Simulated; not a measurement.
Ta2Si:

```
Ta Si
1.0
    -3.08776    3.08776    2.52364
     3.08776   -3.08776    2.52364
     3.08776    3.08776   -2.52364
Ta Si
4 2
Direct
  0.16359 0.66359 0.82719
  0.33641 0.16359 0.50000
  0.83641 0.33641 0.17281
  0.66359 0.83641 0.50000
  0.75000 0.75000 0.00000
  0.25000 0.25000 0.00000
```

The cell comes from a database or a generator and needn't be the stable form of this composition.

```yaml
Program: an electronic-structure code
Task: single point
Functional: PBE
Potentials_or_basis: built-in PAW
Cutoff: "420 eV (not typed: the program's choice for these potentials)"
k_mesh: 7 × 7 × 7
Occupations: fermi-dirac, width 0.05 eV
Spin: no spin polarisation
```

On this cell: pressure 2.8 GPa; largest force 0.105 eV/Å; band gap on the k mesh none (metal or under the smearing width).

The same run follows on a disturbed copy (atoms moved at random, drawn with an rms of 0.05 Å):

```
CELL_PARAMETERS angstrom
-3.08776 3.08776 2.52364
3.08776 -3.08776 2.52364
3.08776 3.08776 -2.52364
ATOMIC_POSITIONS crystal
Ta 0.15715 0.65734 0.81434
Ta 0.34157 0.16470 0.49141
Ta 0.84081 0.33875 0.17761
Ta 0.66252 0.83242 0.50292
Si 0.75403 0.74379 0.00132
Si 0.25707 0.25962 0.99688
```

Question: What does the disturbed cell give?

Answer: The energy (extrapolated to zero smearing) moves by +10.1 meV/atom; pressure 2.8 GPa; largest force 0.760 eV/Å; band gap on the k mesh none (metal or under the smearing width).

Forces on the atoms (eV/Å):
```
Ta   0.459  0.481  0.369
Ta   0.154  0.202 -0.307
Ta  -0.656 -0.149 -0.149
Ta   0.023 -0.081  0.344
Si   0.381 -0.473  0.221
Si  -0.360  0.021 -0.478
```

Stress tensor (GPa, compression positive):
```
 1.85  0.91  0.40
 0.91  3.38 -0.42
 0.40 -0.42  3.31
```

Timing: of two timed runs behind this (PBE single point; inputs of 6 atoms), the shorter took 4.3 s of wall time and the longer 31 s, on 2 threads of Arm Neoverse V1. Launch command: `dft run input.yaml --threads 2 --pin off --max-ram 5120MiB --backend cpu --events-out ev --progress --plain --runs-dir out`. The hosts were shared with other jobs. The program was a development build.
